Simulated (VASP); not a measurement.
The system is SrGaGeH.

```
Sr Ge Ga H
1.0
     4.25020    0.00000    0.00000
    -2.12510    3.68078    0.00000
     0.00000    0.00000    5.02070
Sr Ge Ga H
1 1 1 1
Direct
  0.33333 0.66667 0.00000
  0.66667 0.33333 0.43520
  0.00000 0.00000 0.55670
  0.00000 0.00000 0.90670
```

* Program: VASP 6.6.1
* Task: single point
* Functional: PBE
* Potentials or basis: VASP PAW PBE potentials, release 64 (Sr_sv, Ge_d, Ga_d, H)
* Cutoff: 520 eV
* k mesh: 7 × 7 × 6
* Occupations: fermi-dirac, width 0.05 eV
* Spin: no spin polarisation

On this cell: pressure 0.1 GPa; largest force 0.020 eV/Å; band gap on the k mesh 0.39 eV, direct.

The same run follows on a disturbed copy (atoms moved at random, drawn with an rms of 0.05 Å):

```
Sr Ge Ga H
1.0
     4.25020    0.00000    0.00000
    -2.12510    3.68078    0.00000
     0.00000    0.00000    5.02070
Sr Ge Ga H
1 1 1 1
Direct
  0.33131 0.66925 0.00388
  0.66033 0.32620 0.43635
  0.98447 0.99064 0.56223
  0.99340 0.98019 0.90115
```

Q: What changes?

A: The energy moves by +5.0 meV/atom; pressure 0.4 GPa; largest force 0.401 eV/Å; band gap on the k mesh 0.33 eV, direct.

Forces on the atoms (eV/Å):
```
Sr   0.010 -0.161 -0.001
Ge  -0.207 -0.049  0.015
Ga   0.270  0.082 -0.285
H   -0.073  0.128  0.271
```

Stress tensor (GPa, compression positive):
```
 0.42 -0.15  0.10
-0.15  0.19  0.12
 0.10  0.12  0.68
```

Caveats: an odd mesh through Γ misses points on the zone boundary, where band edges often lie.

Run times: of two timed runs behind this (PBE single point; inputs of 4 atoms), the shorter took 64 s of wall time and the longer 3.8 min, on one MPI rank of Intel Xeon Platinum 8488C (Sapphire Rapids). Launch command: `mpirun -np 1 vasp_std > vasp.out`. The hosts were shared, so the times are rough.
